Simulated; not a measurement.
Mn3GeC: reading a single point

```
CELL_PARAMETERS angstrom
0.00000 5.46250 0.00000
5.46250 0.00000 0.00000
2.73125 2.73125 -4.09586
ATOMIC_POSITIONS crystal
Ge 0.75000 0.25000 0.50000
Ge 0.25000 0.75000 0.50000
Mn 0.70000 0.20000 0.00000
Mn 0.20000 0.30000 0.00000
Mn 0.30000 0.80000 0.00000
Mn 0.80000 0.70000 0.00000
C 0.00000 0.00000 0.00000
C 0.50000 0.50000 0.00000
Mn 0.25000 0.25000 0.50000
Mn 0.75000 0.75000 0.50000
```

Level: PBE, no spin polarisation; 420 eV; 8×8×8 Γ-centred mesh; fermi-dirac occupations (width 0.1 eV); the program, fixed geometry.

Problem. Metal or insulator?

Solution. It is a metal, with about 20 states/eV a cell as the mean within 0.25 eV of the Fermi level, mostly Mn d (96 %).

Problem. Where is the largest force?

Solution. The largest is on Mn4 (and as large on other atoms): 0.45 eV/Å, components (0.32, -0.32, 0.00). It makes 101° with the line to a nearest neighbour, C7 at 1.97 Å.

Problem. What do density and ELF say about some of the short contacts?

Solution. Mn–C at 1.97 Å: least valence density 0.74 e/Å³ and ELF 0.39 there. Ge–Mn at 2.57 Å: least valence density 0.35 e/Å³ and ELF 0.44 there. Both are smooth PAW fields, read partly inside the augmentation spheres.

Problem. Is the cell too large or too small?

Solution. The pressure is -24.0 GPa (compression positive), so with the atoms held at these fractions the cell would first shrink. The principal stresses -29.5, -21.2, -21.2 GPa differ, so its shape would change too.

Origin: a database entry at a rescaled volume. Caveats: no spin polarisation, so a magnetic state may lie lower; atoms or cell far from equilibrium.

The run behind this (10 atoms in its input) took 1.7 min (wall time) on one thread (processor not recorded). The program was a development build.
